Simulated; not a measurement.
## Which way does RbBr + TlCl ⇌ RbCl + TlBr run?

Plane-wave DFT with scalar-relativistic PAW potentials, cutoff 420 eV, Γ-centred meshes chosen by cell and gap, Gaussian smearing with energies taken to zero width. Every cell was relaxed (cell and atoms) in a run of its own, within the symmetry of its start. Functional: PBE.

Total energies hold large constants for each element; a whole number of eV per atom of each element is taken off below, which cancels in a balanced reaction.

```tsv
compound	lowest structure computed	structures tried	V (Å³/atom)	gap on mesh (eV)	E (eV per formula unit, common shift removed)
RbBr	Fm-3m	5	43.11	4.20	-4.0705
TlCl	Fm-3m	4	34.79	2.55	-2.7035
RbCl	Fm-3m	2	37.53	4.84	-4.7651
TlBr	Fm-3m	4	38.82	2.30	-2.0968
```

Work out the reaction energy at 0 K.

ΔE = E(RbCl) + E(TlBr) − E(RbBr) − E(TlCl) = -0.088 eV, or -8.5 kJ per mole of reaction (-22.0 meV/atom). The right side is lower: Rb takes Cl and Tl takes Br. Pauling's electronegativities (Rb 0.82, Tl 1.62; Br 2.96, Cl 3.16) would pair Rb with Cl, the most ionic bond; the result follows that. All four are computed as solids; where they are solids at ordinary conditions entropy changes little. A lower structure that wasn't tried would shift the value, and mixed crystals may lie lower than either side. This functional puts TlCl lowest in Fm-3m, which isn't its usual phase at room temperature. This functional puts TlBr lowest in Fm-3m, which isn't its usual phase at room temperature.

Spin-orbit coupling is left out, which matters for the bands of heavy elements. For Tl, Pb and Bi spin-orbit coupling shifts energies too.

Run times: 4 timed runs behind this (PBE cell relaxation; inputs of 2 atoms) took 1.8 to 12 s of wall time each, on 1 to 4 threads of Arm Neoverse V1 or Intel Xeon at 2.5 GHz (Skylake/Cascade Lake), where recorded. Launch command of the longest: `dft run input.yaml --threads 4 --pin off --max-ram 8192MiB --backend cpu --events-out ev --progress --plain --runs-dir out`. Some hosts were shared, so the times are rough. The program was a development build.
